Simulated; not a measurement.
SnS2, DFT, LDA, all-electron PAW with datasets made for the crystal, scalar-relativistic, run on 1 thread of Arm Neoverse V1 on a shared host.

The structure is an experimental refinement, used without relaxation. The listed cell was then made from it by scaling, straining or moving an atom.

Command: `dft run input.yaml --threads 1 --pin off --max-ram 4096MiB --backend cpu --events-out ev --progress --plain --runs-dir out`

```yaml
crystal:
  lattice:
    - [3.5983003419, -0.0359830034, -0.0359830034]
    - [-1.830312366, 3.1342110082, -0.0131706934]
    - [-0.05494, -0.05494, 5.494]
  atoms:
    - { symbol: Sn, position: [0.0, 0.0, 0.0] }
    - { symbol: S, position: [0.6666666667, 0.3333333333, 0.2639] }
    - { symbol: S, position: [0.3333333333, 0.6666666667, 0.7361] }
kpoints:
  mp_grid: { grid: [8, 8, 5] }
scf:
  occupations: { method: fermi_dirac, width: 0.01 }
hamiltonian:
  xc: lda
  pseudopotentials: { kind: all_electron, datasets: crystal }
output:
  forces: true
  stress: true
  eigenvalues: true
  efg: { contact_densities: true }
```

Q: How large is the problem that the program sets up?

A: 162 irreducible k-points, 641 plane waves at Γ, 17 bands.

Q: Estimate the wall time and the peak memory.

A: 28 s of wall time for 8 SCF iterations, with a peak of 0.82 GiB. Times on shared machines scatter by tens of per cent.

Q: And the same cell and mesh by PAW (frozen-core files), asked for forces, stress, eigenvalues, efg, write_density, write_potential, elf, on the same hardware?

A: 15 s, peak memory 0.46 GiB.
